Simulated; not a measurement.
## Relaxing NbRu

The calculation used DFT PBE, scalar-relativistic, plane waves, PAW. Cutoff 420 eV, Γ-centred k mesh, Gaussian smearing, no spin polarisation in the final step.

The start is a database structure of NbRu, space group P4/mmm (No. 123).

```yaml
crystal:
  lattice:
    - [3.00000, 0.00000, 0.00000]
    - [0.00000, 3.00000, 0.00000]
    - [0.00000, 0.00000, 3.38000]
  atoms:
    - { symbol: Nb, position: [0.00000, 0.00000, 0.00000] }
    - { symbol: Ru, position: [0.50000, 0.50000, 0.50000] }
```

Steps on the 6×6×6 mesh (2 atoms). 5 of 5 steps are shown, and the free energy counts from the last. Trial steps that were taken back and renewals of the plane-wave basis can be among the rows.

```
step  ΔF (meV/atom) V (Å³/atom) P (GPa)
   1           29.9        15.21    12.92
   2           59.1        17.18   -14.52
   3            0.8        16.08    -1.45
   4            0.2        15.99    -0.14
   5            0.0        15.99    -0.15
```

A final relaxation ran on a 18×18×16 mesh. The relaxed crystal, P4/mmm (No. 123):

Space group P4/mmm (No. 123). a = 3.062 Å, b = 3.062 Å, c = 3.410 Å, α = 90.00°, β = 90.00°, γ = 90.00°
```json
{"atom": "Nb", "site": "1a", "symmetry": "4/mmm", "x": "0.0000", "y": "0.0000", "z": "0.0000"}
{"atom": "Ru", "site": "1d", "symmetry": "4/mmm", "x": "0.5000", "y": "0.5000", "z": "0.5000"}
```

```json
{
 "Volume per atom": "15.98 Å³",
 "Density": "10.08 g/cm³",
 "Energy over the elements": "-0.19 eV/atom",
 "Gap on the 18×18×16 mesh": "0 eV (a metal)"
}
```

The zero of energy is the elements' standard structures at the same level; no fitted shifts are applied.

The final run used a 18×18×16 mesh on its 2-atom cell and 0.10 eV smearing. For metals, differences of a few meV/atom aren't resolved.

A structure relaxed within its symmetry needn't be a true minimum.

Timing: 5 timed runs behind this took 2.2 s to 1.8 min of wall time each (median 5.1 s), on 1 to 4 threads of Arm Neoverse N1 (where recorded). For example: PBE single point, 2.2 s on one thread; PBE cell relaxation (2 runs), 12 s to 1.8 min each on one thread. Launch command of the longest: `dft run input.yaml --threads 1 --pin off --max-ram 2560MiB --backend cpu --events-out ev --progress --plain --runs-dir out`. This isn't a like-for-like benchmark. Some hosts were shared, so the times are rough. The program was a development build.
